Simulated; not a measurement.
## A vibration from a frozen displacement in TiAu

These are results of DFT PBEsol, scalar-relativistic, plane waves, PAW, not measurements. Settings: plane waves to 420 eV, k-mesh 14×14×14 (Γ-centred), Gaussian smearing 0.15 eV. Spin–orbit coupling is left out, which matters for the heavy elements here. No spin polarisation. Energies are free energies at this smearing, counted from the undisturbed cell; pressure is positive in compression.

The undisturbed cell (as given, not relaxed at this level; it stands at -4.9 GPa, and it needn't be the usual structure):

```
Ti Au
1.0
     3.25400    0.00000    0.00000
     0.00000    3.25400    0.00000
     0.00000    0.00000    3.25400
Ti Au
1 1
Direct
  0.50000 0.50000 0.50000
  0.00000 0.00000 0.00000
```

Every Au atom is moved by x along the Cartesian unit vector (0.707, 0.707, 0.000); the cell and all other atoms stay fixed. The cell's volume is 34.46 Å³; the moved atoms weigh 196.967 u together and the others 47.867 u. Some rows repeat others by symmetry and weren't run.

```csv
x (Å),ΔE (meV/cell),total force on the moved atoms along the move (eV/Å),pressure (GPa)
-0.5000,420.45,2.2067,5.7225
-0.4375,299.47,1.6869,3.0706
-0.3750,206.99,1.2908,0.8634
-0.3125,136.33,0.9815,-0.9487
-0.2500,83.22,0.7254,-2.3976
-0.1875,44.89,0.5067,-3.5028
-0.1250,19.28,0.3178,-4.2772
-0.0625,4.71,0.1522,-4.7334
0.0000,0.00,0.0000,-4.8838
0.0625,4.71,-0.1522,-4.7334
0.1250,19.28,-0.3178,-4.2772
0.1875,44.89,-0.5067,-3.5028
0.2500,83.22,-0.7254,-2.3976
0.3125,136.33,-0.9815,-0.9487
0.3750,206.99,-1.2908,0.8634
0.4375,299.47,-1.6869,3.0706
0.5000,420.45,-2.2067,5.7225
```

What frequency belongs to this motion?

The force constant is k = −dF/dx = 2.435 eV/Å², from the parabola through x = -0.0625, 0 and 0.0625. In every cell the moved atoms swing against the rest, so the mass is μ = m₁m₂/(m₁ + m₂) = 38.509 u, and ν̃ = 521.5 cm⁻¹ × √(|k|/μ) = 131 cm⁻¹, at this cell's pressure of -4.9 GPa. To first order in x, and within 1 %, the force on every atom lies along the move and, within each of the two groups, in proportion to the atom's mass, so this is itself a mode at the zone centre of this cell.

How far does the harmonic law reach?

At x = -0.500 Å, kx²/2 = 304.34 meV against the computed 420.45 meV (+38.2 %): the well stiffens in this direction at large amplitude.

The pressure changes with x². What does that say about the frequency under compression?

With E = k(V)x²/2, k ∝ V^(−2γ) and x scaling with the cell as V^(1/3), P − P0 = −∂E/∂V = (2γ − 2/3) ΔE/V. At x = 0.1250 Å, V(P − P0) = 34.46 × 0.60658 / 160.2 eV = 130.45 meV and ΔE = 19.28 meV, so γ = 1/3 + V(P − P0)/(2ΔE) = 3.72. This is the Grüneisen parameter of the motion under uniform scaling of the cell: shrinking the cell evenly by 1 % in volume raises the frequency by about 3.72 %.

In a metal these slopes depend on the k mesh and the smearing.

Cost: 9 of the runs behind this (PBEsol single point; inputs of 2 atoms) took 5.3 to 28 s of wall time each (median 27 s), on one thread of Arm Neoverse V1. Launch command: `dft run input.yaml --threads 1 --pin off --max-ram 2560MiB --backend cpu --events-out ev --progress --plain --runs-dir out`. The hosts were shared, so the times are rough. The program was a development build.
